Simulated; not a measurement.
Coordination and ⁸⁷Rb quadrupole coupling in Rb₄CdCl₆

Cell: a Materials Project structure (computed, not necessarily an observed phase), atoms as given.

Space group R-3c:H (No. 167); a = 12.5006, c = 15.6132 Å, γ = 120.00°.

```
site  Wyckoff  site symmetry       x       y       z
 Rb1       6a             32  0.0000  0.0000  0.7500
 Rb3      18e             .2  0.6667  0.7097  0.5833
  Cd       6b            -3.  0.0000  0.0000  0.5000
  Cl      36f              1  0.5089  0.1457  0.4322
```

One atom of each set is listed; the run and its k-mesh use a cell of 22 atoms with edges of 8.90, 8.90, 8.90 Å.

All values are calculated (DFT, r2SCAN, plane waves and PAW, scalar-relativistic, 500 eV cutoff, Γ-centred 3×3×3 k-points, Fermi–Dirac smearing 0.02 eV), not measured.

Q(⁸⁷Rb) = 133.5 mb.

Question: Rank these Rb sites by |C_Q|, smallest first.
A. Rb1: 6 Cl at 3.21 Å
B. Rb3: 8 Cl at 3.34–3.49 Å

Answer: B (9.36 MHz, η = 0.08), A (18.3 MHz, η = 0.00).

An axis of threefold or higher order runs through Rb1, so V_zz lies along it and η is zero. Like point charges on the first shell alone (each adding as 1/d³) would give the same order.

Without spin–orbit coupling (the program notes it for Rb) the gradients can shift by some per cent, and by up to a factor of two, as the program warns.

Timing: the run behind this (22 atoms in its input) took 1.9 min of wall time on one thread of Arm Neoverse V2. Command: `dft run input.yaml --threads 1 --pin off --max-ram 2560MiB --backend cpu --events-out ev --progress --plain --runs-dir out`. The host was shared, so the time is rough. The program was a development build.
